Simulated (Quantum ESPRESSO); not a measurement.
Here is a Quantum ESPRESSO 7.5 calculation.

The input pw.in:

```
&CONTROL
  calculation = 'scf'
  prefix = 'pwscf'
  outdir = './tmp'
  pseudo_dir = './pseudo'
  tprnfor = .true.
  tstress = .true.
  disk_io = 'low'
/
&SYSTEM
  ibrav = 0
  nat = 4
  ntyp = 2
  ecutwfc = 78
  nbnd = 34
  input_dft = 'pw86pbe'
  occupations = 'smearing'
  smearing = 'fd'
  degauss = 0.00999582
  vdw_corr = 'grimme-d3'
  dftd3_version = 4
/
&ELECTRONS
  conv_thr = 8d-10
  electron_maxstep = 120
  mixing_beta = 0.5
/
ATOMIC_SPECIES
Sc    44.9559 Sc.upf
In   114.8180 In.upf
CELL_PARAMETERS angstrom
   4.5363888500    0.1171719800    0.0237266600
   0.1171719800    4.4728156300    0.0779463300
   0.0237266600    0.0779463300    4.3707955200
ATOMIC_POSITIONS crystal
Sc     0.0008483600    0.0034175700    0.0004028300
In     0.9974264300    0.4970104600    0.4988881800
In     0.4993290500    0.9982250800    0.4982279300
In     0.5023961500    0.5013468900    0.0024810700
K_POINTS automatic
6 6 6 0 0 0
```

The input pp_density.in:

```
&INPUTPP
  prefix = 'pwscf'
  outdir = './tmp'
  filplot = 'density.dat'
  plot_num = 0
/
&PLOT
  nfile = 1
  filepp(1) = 'density.dat'
  iflag = 3
  output_format = 6
  fileout = 'density.cube'
/
```

The input pp_potential.in:

```
&INPUTPP
  prefix = 'pwscf'
  outdir = './tmp'
  filplot = 'potential.dat'
  plot_num = 11
/
&PLOT
  nfile = 1
  filepp(1) = 'potential.dat'
  iflag = 3
  output_format = 6
  fileout = 'potential.cube'
/
```

pp_elf.in

```
&INPUTPP
  prefix = 'pwscf'
  outdir = './tmp'
  filplot = 'elf.dat'
  plot_num = 8
/
&PLOT
  nfile = 1
  filepp(1) = 'elf.dat'
  iflag = 3
  output_format = 6
  fileout = 'elf.cube'
/
```

Potentials or basis: PseudoDojo 0.5 SR PBE standard.

Command:

```sh
$ OMP_NUM_THREADS=1 pw.x -in pw.in > pw.out
$ OMP_NUM_THREADS=1 pp.x -in pp_density.in > pp_density.out
$ OMP_NUM_THREADS=1 pp.x -in pp_potential.in > pp_potential.out
$ OMP_NUM_THREADS=1 pp.x -in pp_elf.in > pp_elf.out
```

Question: Estimate the largest force.

Answer: 0.118 eV/Å.

Question: What does it give for the band gap on the k mesh?

Answer: None (metal or under the smearing width).

Question: Estimate the pressure.

Answer: 3.3 GPa.

Stress tensor (GPa, compression positive):
```
 2.38 -1.36 -0.41
-1.36  3.46 -1.49
-0.41 -1.49  4.20
```

Caveat: the potentials were made for another functional, which shifts forces and pressure; pairwise dispersion overbinds metals, which lowers pressure and volume.

Time and hardware: the PW86PBE+D3(BJ) single point behind this (4 atoms in its input) needed 5.2 min of wall time on one thread of AMD EPYC 7R13 (Zen 3). The host was shared with other jobs, which can slow a run.
